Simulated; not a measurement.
WF6 on a (100) slab of Ta (Fm-3m (No. 225)), 4 planes, outer planes Ta (top) and Ta (bottom), 1 a cell of 35.7 Å², relaxed and still whole (its atoms last):

```xyz
23
Lattice="5.9723 0.0000 0.0000 0.0000 5.9723 0.0000 0.0000 0.0000 28.0345" Properties=species:S:1:pos:R:3 pbc="T T T"
Ta    1.4931    1.4931    8.0000
Ta    1.4931    4.4792    8.0000
Ta    4.4792    1.4931    8.0000
Ta    4.4792    4.4792    8.0000
Ta    2.9861    2.9861   10.1115
Ta    2.9861    0.0000   10.1115
Ta    0.0000    2.9861   10.1115
Ta    0.0000    0.0000   10.1115
Ta    4.5056    4.7409   12.3371
Ta    4.5039    1.7547   12.3448
Ta    1.4666    4.2175   12.3371
Ta    1.4684    1.2314   12.3448
Ta    0.2586   -0.1072   14.4319
Ta   -0.2586    3.0933   14.4319
Ta    3.1848    0.0224   14.2811
Ta    2.7875    2.9637   14.2811
W     0.0000    1.4931   18.2335
F     0.0000    1.4931   20.0829
F     0.0000    1.4931   16.1542
F    -1.6102    0.5512   18.0805
F     1.6102    2.4350   18.0805
F     0.9385   -0.1124   18.0481
F    -0.9385    3.0985   18.0481
```

Theory: DFT PBE, scalar-relativistic, plane waves, PAW. Plane waves to 420 eV, a k mesh through Γ of 3×3×1 on the computed 23-atom cell and Gaussian smearing (0.10 eV); no spin polarisation. The cell repeats along c with a dipole correction in the vacuum.

It binds with 0.53 eV a molecule against the clean slab and the free molecule (no zero-point or thermal terms); its shortest contact is F–Ta 2.37 Å. Take first-order desorption with no barrier to adsorption, no reaction on the face and an assumed prefactor of 10^13 s⁻¹.

Task: How long does a molecule stay at 573 K?

Result: τ = ν⁻¹·exp(E/k_BT) with k_BT = 0.0494 eV: E/k_BT = 10.7, so τ ≈ 5×10^-9 s. At about one hit a site a second (10⁻⁶ mbar) the coverage is near τ × 1 s⁻¹, so a layer needs roughly 2×10^2 mbar.

Task: Where does its peak lie in a desorption experiment heated at 5 K/s?

Result: The peak obeys E/(k_B·T_p²) = (ν/β)·exp(−E/k_BT_p). Solving gives T_p ≈ 203 K (E/k_BT_p = 30.2). An error of 0.1 eV in E moves it by about 38 K, and larger molecules have larger prefactors, which lowers it.

Task: Is this physisorption or chemisorption?

Result: The tightest contact, F–Ta 2.37 Å, is 1.04 times the sum of covalent radii, and deformation and lateral interaction add up to +0.69 eV. This is chemisorption.

This functional has no dispersion correction, so weak binding is underestimated.

Spin polarisation was left out, and a magnetic state may lie lower.

The reference crystal is the fcc form of Ta, which isn't its usual structure.

Wall-clock times, where recorded: PBE single point (3 runs, 7 to 23 atoms), 2.6 to 16 s each on 4 threads; PBE cell relaxation, 11 s on one thread; PBE relaxation (4 runs, 7 to 23 atoms), 14 s to 5.4 min each on 4 threads. They ran on Arm Neoverse V1 or Intel Xeon 6975P-C (Granite Rapids). Launch command of the longest: `dft run input.yaml --threads 4 --pin off --max-ram 10240MiB --backend cpu --events-out ev --progress --plain --runs-dir out`. Each time covers all that its run computed. The hosts were shared, and the program was a development build.
